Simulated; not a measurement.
**Swapping elements in the structure of CdTe**

All numbers below come from an electronic-structure code, DFT PBE, scalar-relativistic, plane waves, PAW. Settings: 420 eV cutoff, 10×10×10 k-mesh, Gaussian smearing of 0.02 eV, no spin polarisation.

Starting point, cell and atoms relaxed:

Space group F-43m (No. 216). a = 6.619 Å, b = 6.619 Å, c = 6.619 Å, α = 90.00°, β = 90.00°, γ = 90.00°
| atom | site | symmetry | x | y | z |
| --- | --- | --- | --- | --- | --- |
| Cd | 4a | -43m | 0.0000 | 0.0000 | 0.0000 |
| Te | 4d | -43m | 0.2500 | 0.2500 | 0.7500 |

Each substitution replaces an element on all its sites; cell and atoms are then relaxed within the symmetry of the start. The crystals needn't be the stable forms of their compositions. Lengths are those of the primitive cell. Mesh and smearing follow each crystal's size and gap, and all runs are without spin polarisation. Gaps are Kohn–Sham gaps over the whole zone.

Energies of formation count from the elements' standard states in the same functional (gases as molecules, bromine and mercury as crystals, carbon as graphite, phosphorus as black phosphorus), at zero temperature and without zero-point motion.

Spin-orbit coupling is left out, which matters for the bands and energies of heavy elements.

| change | formula | V (Å³/atom) | a (Å) | b (Å) | c (Å) | gap (eV) | space group | ΔH_f (eV/atom) |
| --- | --- | --- | --- | --- | --- | --- | --- | --- |
| none | CdTe | 36.25 | 4.681 | 4.681 | 4.681 | 0.58 | F-43m (216) | -0.464 |
| Cd→In, Te→Sb | InSb | 36.52 | 4.692 | 4.692 | 4.692 | metal | F-43m (216) | -0.128 |
| Te→O | CdO | 16.92 | 3.631 | 3.631 | 3.631 | metal | F-43m (216) | -0.996 |
| Te→Se | CdSe | 29.74 | 4.381 | 4.381 | 4.381 | 0.49 | F-43m (216) | -0.633 |
| Cd→Ba | BaTe | 59.96 | 5.535 | 5.535 | 5.535 | 2.57 | F-43m (216) | -1.549 |
| Cd→Zn, Te→Se | ZnSe | 23.56 | 4.054 | 4.054 | 4.054 | 1.15 | F-43m (216) | -0.713 |
| Cd→Sr | SrTe | 51.99 | 5.278 | 5.278 | 5.278 | 2.75 | F-43m (216) | -1.476 |

Time and hardware: 21 of the runs behind this needed 2.2 to 39 s of wall time each (median 10 s), on one thread of Arm Neoverse V2 or Intel Xeon 6975P-C (Granite Rapids), where recorded. Some hosts were shared, and the program was a development build.
